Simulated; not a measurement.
# WO3 (Pm-3m): a series of runs

One crystal, WO3, is run at these levels: LDA; tasks: single point, equation of state.

Program: an electronic-structure code. These are calculated values, not measurements. Logs are shortened: lines on timing, memory, paths and dates and some standing lists are left out, and cuts for length are marked.

## (1) The structure

Symmetry: Pm-3m, No. 221, cubic system. Conventional cell: a = 3.806 Å, b = 3.806 Å, c = 3.806 Å, α = 90.00°, β = 90.00°, γ = 90.00°. W (site symmetry m-3m) has 6 O at 1.90 Å as nearest neighbours. O (site symmetry 4/mmm) has 2 W at 1.90 Å as nearest neighbours.

The cell comes from a database or a generator and needn't be the stable form of this composition.

## (2) Single point, LDA, 12.96 Å³/atom (volume scaled by 0.94)

Input file input.yaml:

```yaml
crystal:
  lattice:
    - [3.7285053, 0.0, 0.0]
    - [0.0, 3.7285053, 0.0]
    - [0.0, 0.0, 3.7285053]
  atoms:
    - { symbol: W, position: [0.0, 0.0, 0.0] }
    - { symbol: O, position: [0.5, 0.0, 0.0] }
    - { symbol: O, position: [0.0, 0.5, 0.0] }
    - { symbol: O, position: [0.0, 0.0, 0.5] }
hamiltonian:
  xc: lda
  pseudopotentials: { kind: paw }
kpoints:
  mp_grid: { grid: [7, 7, 7] }
scf:
  occupations: { method: fermi_dirac, width: 0.05 }
output:
  forces: true
  stress: true
  eigenvalues: true
```

Potentials or basis: built-in PAW.

Launch:

```bash
dft run input.yaml --threads 2 --pin off --max-ram 5632MiB --backend cpu --events-out ev --progress --plain --runs-dir out
```

Standard output:

```text
Warning: RAYON_NUM_THREADS=2 ignored (pool sized by the plan → 2); use --threads N
Engine: dft, x86_64-unknown-linux-gnu
Pseudopotentials: kind: paw
Pseudopotential: W, paw, valence charge 14, recommended cutoff 420 eV (normal), W.paw
Pseudopotential: O, paw, valence charge 6, recommended cutoff 420 eV (normal), O.paw
Functional definition: SPW92
  exchange = slater_x
  correlation = pw_c
Crystal: 4 atoms, lattice volume = 51.833 Å³
Basis set: ecut = 420 eV, 1021 PW (Γ)
Bands: 20, of which v1, the nominal top of the filled ones, is band 16 counted from 1 (15 counted from 0)
Symmetry: 48 space group operations
Space group: Pm-3m (ITA 221), of the structure as read, at distance tolerance 3.7e-5 Å
k-points: 20 of 343
Non-local potential: W, projectors of the file, l = 0: 3, l = 1: 2, l = 2: 2, l = 3: 1
Non-local potential: O, projectors of the file, l = 0: 2, l = 1: 2, l = 2: 1
PAW form: soft (Blöchl's): semilocal exchange-correlation on the pseudo side does not see the compensation charge
PAW frozen core: W, regenerated for the run's functional, and the local potential with it (the file was generated under x = pbe(κ = 0.804, μ = 0.2195149727645171), c = pbe(β = 0.06672455060314922))
PAW frozen core: O, regenerated for the run's functional, and the local potential with it (the file was generated under x = pbe(κ = 0.804, μ = 0.2195149727645171), c = pbe(β = 0.06672455060314922))
PAW one-centre angular grid: W, 590 points (default); XC on 64 Gauss nodes
PAW one-centre angular grid: O, 110 points (default); XC on 64 Gauss nodes
Initial density: superposition of atomic densities (neutral atoms: chi_scale 0, normalization atom), corrected by the library's trained network
Initial wavefunctions: pseudopotential atomic-orbital guess
Functional: x = slater, c = lda
SCF iter   1: F=—  HF=-11796.628750 eV  |F-HF|=—  |Δ(HF+E_count)|=         —  Δρ=1.89e-2  dr2=1.75e-1  ethr=1.77e-3  ⟨swp⟩=5.9  Hψ=1982  notcnv=0
preconditioner: auto → Resta (q_TF=auto, 2.518 Å⁻¹)  ε∞=5.7  [insulator: Δε(μ)=0.389 eV  Ē_g=11.625 eV  σ=0.050 eV  W_gap=0.95  n_scr=18 (ndim 8)  ℏωp=25.3 eV  f_vac=0.187  D(μ)=0.11/eV (n_scr^D=0)  ε∞_Penn≈5.7]
SCF iter   2: F=—  HF=-11796.594649 eV  |F-HF|=—  |Δ(HF+E_count)|=   3.41e-2  Δρ=6.77e-3  dr2=1.67e-2  ethr=5.46e-4  ⟨swp⟩=2.5  Hψ=818  notcnv=0
SCF iter   3: F=—  HF=-11796.591083 eV  |F-HF|=—  |Δ(HF+E_count)|=   3.57e-3  Δρ=2.23e-3  dr2=1.67e-3  ethr=5.22e-5  ⟨swp⟩=2.0  Hψ=659  notcnv=0
SCF iter   4: F=—  HF=-11796.590712 eV  |F-HF|=—  |Δ(HF+E_count)|=   3.71e-4  Δρ=3.05e-4  dr2=7.38e-5  ethr=5.22e-6  ⟨swp⟩=2.8  Hψ=762  notcnv=0
SCF iter   5: F=—  HF=-11796.590738 eV  |F-HF|=—  |Δ(HF+E_count)|=   2.66e-5  Δρ=9.89e-5  dr2=1.09e-5  ethr=2.31e-7  ⟨swp⟩=2.0  Hψ=643  notcnv=0
SCF iter   6: F=—  HF=-11796.590744 eV  |F-HF|=—  |Δ(HF+E_count)|=   5.46e-6  Δρ=4.51e-5  dr2=1.51e-6  ethr=3.40e-8  ⟨swp⟩=2.5  Hψ=596  notcnv=0
SCF iter   7: F=-11796.590745 eV  HF=-11796.590745 eV  |F-HF|=5.20e-8  |Δ(HF+E_count)|=   1.06e-6  Δρ=5.46e-6  dr2=1.51e-8  ethr=3.13e-10  ⟨swp⟩=4.3  Hψ=1753  notcnv=0
SCF 1 converged in 7 iterations: F = -11796.590745 eV  dr2 = 1.51e-8
SCF converged after 7 iterations
Free energy (F): -11796.590745 eV
Harris-Foulkes:  -11796.590745 eV  (|F-HF|=5.20e-8)
Internal energy: -11796.590605 eV  (E = F + TS)
E sigma→0 (E₀):  -11796.590675 eV
Entropy (-TS):   -0.000140 eV (-0.035 meV/atom)
Fermi energy:    6.854817 eV
--- Per-component energies (eV) ---
  E_band       = -335.780465
  E_kinetic    = 974.148067
  E_local      = -2675.139535  (includes V_loc(G=0)·N_el)
  E_nonlocal   = 153.242692
  E_hartree    = 983.910672
  E_xc         = -480.480548
  E_vxc        = -515.784843  (∫ρ·V_xc dr)
  E_paw        = -8750.938789  (= ΣΔE_a)
  E_vpaw       = -240.074693  (= ΣTr[D̂ρ^β])
  E_aug_tail   = 0.007623  (compensation charges beyond the density's cutoff)
  E_ewald      = -2001.914705
  E_core_change = 0.573917  (= ΣΔE_core)
  E_smearing   = -0.000140  (= −TS)
  E_closure    = 0.000000  (closes the sum)
  Σ components = -11796.590745   (vs F -11796.590745, Δ=0.00e0)
--- Forces (eV/Å), atoms counted from 1 ---
  atom   1  W      0.00000000    -0.00000000     0.00000000
  atom   2  O      0.00000000    -0.00000000    -0.00000000
  atom   3  O      0.00000000    -0.00000000    -0.00000000
  atom   4  O      0.00000000    -0.00000000    -0.00000000
  max |Σ_I F_I| component: 1.92e-29 eV/Å
--- Stress (GPa, compression-positive) ---
       10.811258      -0.000000       0.000000
       -0.000000      10.811258      -0.000000
        0.000000      -0.000000      10.811258
  P = ⅓ Tr σ = 10.8113 GPa (108.113 kbar)
--- Band table (eV; the first three rows and the last of 20) ---
  k-point 0: bands = ["-67.9212", "-32.2411", "-32.2411", "-32.2411", "-11.9229", "-11.0673", "-11.0673", "3.4066", "3.4066", "3.4066", "5.2600", "5.2600", "5.2600", "5.4956", "5.4956", "5.4956", "7.1561", "7.1561", "7.1561", "12.9463"]
  k-point 1: bands = ["-67.9211", "-32.2591", "-32.2401", "-32.2401", "-11.8162", "-11.0620", "-10.8880", "2.7461", "3.3353", "3.3353", "4.6625", "4.6625", "4.8167", "5.1926", "5.4331", "5.4331", "7.1683", "8.1657", "8.1657", "12.9489"]
  k-point 2: bands = ["-67.9210", "-32.2991", "-32.2379", "-32.2379", "-11.6717", "-11.0503", "-10.3046", "0.9335", "3.0459", "3.0459", "4.0733", "4.0733", "4.1650", "5.0421", "5.4363", "5.4363", "7.1960", "9.7283", "9.7283", "12.9547"]
  k-point 19: bands = ["-67.9204", "-32.3201", "-32.3200", "-32.3200", "-9.6092", "-9.5525", "-9.5525", "-0.7411", "-0.7411", "0.0227", "0.7867", "0.8099", "0.8099", "6.4432", "6.4432", "6.4837", "12.2570", "12.3228", "12.3228", "15.3254"]
```

Run time: 3 s. Hardware: 2 threads of Intel Xeon at 2.50GHz (Skylake/Cascade Lake), shared host; peak memory 0.31 GiB.

What came out:

```
Free energy            : -11796.5907 eV
Pressure               : 10.8 GPa
Band gap on the k mesh : 0.67 eV, indirect (least direct gap 1.66 eV)
```

Caveat: odd divisions of the mesh miss points on the zone boundary, where band edges often lie, so the gap on the mesh can be too wide; the pressure holds a Pulay correction of +0.9 GPa for the finite cutoff; spin-orbit coupling is left out, which moves the levels of the heavy elements; the PAW data sets come from PBE, with cores solved anew for the run's functional, which leaves a small shift of forces and pressure.

## (3) Single point, LDA, 13.23 Å³/atom (volume scaled by 0.96)

input.yaml, as its differences from that of step 2:

```diff
@@ -2,5 +2,5 @@
   lattice:
-    - [3.7285053, 0.0, 0.0]
-    - [0.0, 3.7285053, 0.0]
-    - [0.0, 0.0, 3.7285053]
+    - [3.7547632447, 0.0, 0.0]
+    - [0.0, 3.7547632447, 0.0]
+    - [0.0, 0.0, 3.7547632447]
   atoms:
```

Potentials or basis: built-in PAW.

Launch:

```bash
dft run input.yaml --threads 2 --pin off --max-ram 5632MiB --backend cpu --events-out ev --progress --plain --runs-dir out
```

It took 3.2 s on 2 threads of Intel Xeon at 2.50GHz (Skylake/Cascade Lake), shared host; peak memory 0.32 GiB.

It converged, with:

* Free energy: -11796.6427 eV
* Pressure: 4.6 GPa
* Band gap on the k mesh: 0.65 eV, indirect (least direct gap 1.63 eV)

Caveat: odd divisions of the mesh miss points on the zone boundary, where band edges often lie, so the gap on the mesh can be too wide; the pressure holds a Pulay correction of +0.9 GPa for the finite cutoff; spin-orbit coupling is left out, which moves the levels of the heavy elements; the PAW data sets come from PBE, with cores solved anew for the run's functional, which leaves a small shift of forces and pressure.

## (4) Single point, LDA, 13.51 Å³/atom (volume scaled by 0.98)

input.yaml, as its differences from that of step 3:

```diff
@@ -2,5 +2,5 @@
   lattice:
-    - [3.7547632447, 0.0, 0.0]
-    - [0.0, 3.7547632447, 0.0]
-    - [0.0, 0.0, 3.7547632447]
+    - [3.780658982, 0.0, 0.0]
+    - [0.0, 3.780658982, 0.0]
+    - [0.0, 0.0, 3.780658982]
   atoms:
```

Launch:

```bash
dft run input.yaml --threads 2 --pin off --max-ram 5632MiB --backend cpu --events-out ev --progress --plain --runs-dir out
```

Wall time 3.5 s (2 threads of Intel Xeon at 2.50GHz (Skylake/Cascade Lake), shared host); peak memory 0.32 GiB.

The run converged. Its results:

```
Free energy            : -11796.6555 eV
Pressure               : -0.9 GPa
Band gap on the k mesh : 0.62 eV, indirect (least direct gap 1.61 eV)
```

Caveat: odd divisions of the mesh miss points on the zone boundary, where band edges often lie, so the gap on the mesh can be too wide; the pressure holds a Pulay correction of +0.9 GPa for the finite cutoff; spin-orbit coupling is left out, which moves the levels of the heavy elements; the PAW data sets come from PBE, with cores solved anew for the run's functional, which leaves a small shift of forces and pressure.

## (5) Single point, LDA, 13.79 Å³/atom

input.yaml, as its differences from that of step 4:

```diff
@@ -2,5 +2,5 @@
   lattice:
-    - [3.780658982, 0.0, 0.0]
-    - [0.0, 3.780658982, 0.0]
-    - [0.0, 0.0, 3.780658982]
+    - [3.80620475, 0.0, 0.0]
+    - [0.0, 3.80620475, 0.0]
+    - [0.0, 0.0, 3.80620475]
   atoms:
@@ -21 +21,5 @@
   eigenvalues: true
+  write_density: true
+  write_potential: true
+  elf: true
+  volumetric_format: npy
```

Launch:

```bash
dft run input.yaml --threads 2 --pin off --max-ram 5632MiB --backend cpu --events-out ev --progress --plain --runs-dir out
```

It took 3.9 s on 2 threads of Intel Xeon at 2.50GHz (Skylake/Cascade Lake), shared host; peak memory 0.33 GiB.

The run converged. Its results:

- Free energy: -11796.6318 eV
- Pressure: -5.9 GPa
- Band gap on the k mesh: 0.59 eV, indirect (least direct gap 1.58 eV)

Caveat: odd divisions of the mesh miss points on the zone boundary, where band edges often lie, so the gap on the mesh can be too wide; the pressure holds a Pulay correction of +0.9 GPa for the finite cutoff; spin-orbit coupling is left out, which moves the levels of the heavy elements; the PAW data sets come from PBE, with cores solved anew for the run's functional, which leaves a small shift of forces and pressure.

## (6) Single point, LDA, 14.06 Å³/atom (volume scaled by 1.02)

input.yaml, as its differences from that of step 5:

```diff
@@ -2,5 +2,5 @@
   lattice:
-    - [3.80620475, 0.0, 0.0]
-    - [0.0, 3.80620475, 0.0]
-    - [0.0, 0.0, 3.80620475]
+    - [3.8314121386, 0.0, 0.0]
+    - [0.0, 3.8314121386, 0.0]
+    - [0.0, 0.0, 3.8314121386]
   atoms:
```

Potentials or basis: built-in PAW.

Launch:

```bash
dft run input.yaml --threads 2 --pin off --max-ram 5632MiB --backend cpu --events-out ev --progress --plain --runs-dir out
```

Run time: 4.2 s. Hardware: 2 threads of Intel Xeon at 2.50GHz (Skylake/Cascade Lake), shared host; peak memory 0.33 GiB.

The run converged. Its results:

```
Free energy            : -11796.5758 eV
Pressure               : -10.3 GPa
Band gap on the k mesh : 0.57 eV, indirect (least direct gap 1.54 eV)
```

Caveat: odd divisions of the mesh miss points on the zone boundary, where band edges often lie, so the gap on the mesh can be too wide; the pressure holds a Pulay correction of +0.9 GPa for the finite cutoff; spin-orbit coupling is left out, which moves the levels of the heavy elements; the PAW data sets come from PBE, with cores solved anew for the run's functional, which leaves a small shift of forces and pressure.

## (7) Single point, LDA, 14.34 Å³/atom (volume scaled by 1.04)

input.yaml, as its differences from that of step 6:

```diff
@@ -2,5 +2,5 @@
   lattice:
-    - [3.8314121386, 0.0, 0.0]
-    - [0.0, 3.8314121386, 0.0]
-    - [0.0, 0.0, 3.8314121386]
+    - [3.8562921353, 0.0, 0.0]
+    - [0.0, 3.8562921353, 0.0]
+    - [0.0, 0.0, 3.8562921353]
   atoms:
@@ -21,5 +21 @@
   eigenvalues: true
-  write_density: true
-  write_potential: true
-  elf: true
-  volumetric_format: npy
```

Launch:

```bash
dft run input.yaml --threads 2 --pin off --max-ram 5632MiB --backend cpu --events-out ev --progress --plain --runs-dir out
```

Run time: 3.7 s. Hardware: 2 threads of Intel Xeon at 2.50GHz (Skylake/Cascade Lake), shared host; peak memory 0.32 GiB.

Results (log left out):

```yaml
Free_energy: -11796.4911 eV
Pressure: -14.2 GPa
Band_gap_on_the_k_mesh: 0.54 eV, indirect (least direct gap 1.51 eV)
```

Caveat: odd divisions of the mesh miss points on the zone boundary, where band edges often lie, so the gap on the mesh can be too wide; the pressure holds a Pulay correction of +0.8 GPa for the finite cutoff; spin-orbit coupling is left out, which moves the levels of the heavy elements; the PAW data sets come from PBE, with cores solved anew for the run's functional, which leaves a small shift of forces and pressure.

## (8) Single point, LDA, 14.61 Å³/atom (volume scaled by 1.06)

input.yaml, as its differences from that of step 7:

```diff
@@ -2,5 +2,5 @@
   lattice:
-    - [3.8562921353, 0.0, 0.0]
-    - [0.0, 3.8562921353, 0.0]
-    - [0.0, 0.0, 3.8562921353]
+    - [3.8808551679, 0.0, 0.0]
+    - [0.0, 3.8808551679, 0.0]
+    - [0.0, 0.0, 3.8808551679]
   atoms:
```

Launch:

```bash
dft run input.yaml --threads 2 --pin off --max-ram 5632MiB --backend cpu --events-out ev --progress --plain --runs-dir out
```

Run time: 3.6 s. Hardware: 2 threads of Intel Xeon at 2.50GHz (Skylake/Cascade Lake), shared host; peak memory 0.32 GiB.

The run converged. Its results:

| Property | Result |
| --- | --- |
| Free energy | -11796.3807 eV |
| Pressure | -17.8 GPa |
| Band gap on the k mesh | 0.52 eV, indirect (least direct gap 1.48 eV) |

Caveat: odd divisions of the mesh miss points on the zone boundary, where band edges often lie, so the gap on the mesh can be too wide; the pressure holds a Pulay correction of +0.8 GPa for the finite cutoff; spin-orbit coupling is left out, which moves the levels of the heavy elements; the PAW data sets come from PBE, with cores solved anew for the run's functional, which leaves a small shift of forces and pressure.

## (9) Equation of state, LDA

Potentials or basis: built-in PAW.

This step only gathers the single runs of the series.

Results:

* Equilibrium volume: 13.46 Å³/atom
* Bulk modulus: 259 GPa
* Pressure derivative of the bulk modulus: 4.4 (rough: it moves with the points fitted)

Energy against volume, from the lowest point:
| volume (Å³/atom) | energy (meV/atom) |
| --- | --- |
| 12.958 | 16.20 |
| 13.234 | 3.20 |
| 13.510 | 0.00 |
| 13.785 | 5.92 |
| 14.061 | 19.94 |
| 14.337 | 41.10 |
| 14.612 | 68.69 |

The run has no spin-orbit coupling, so splittings on W are missing.
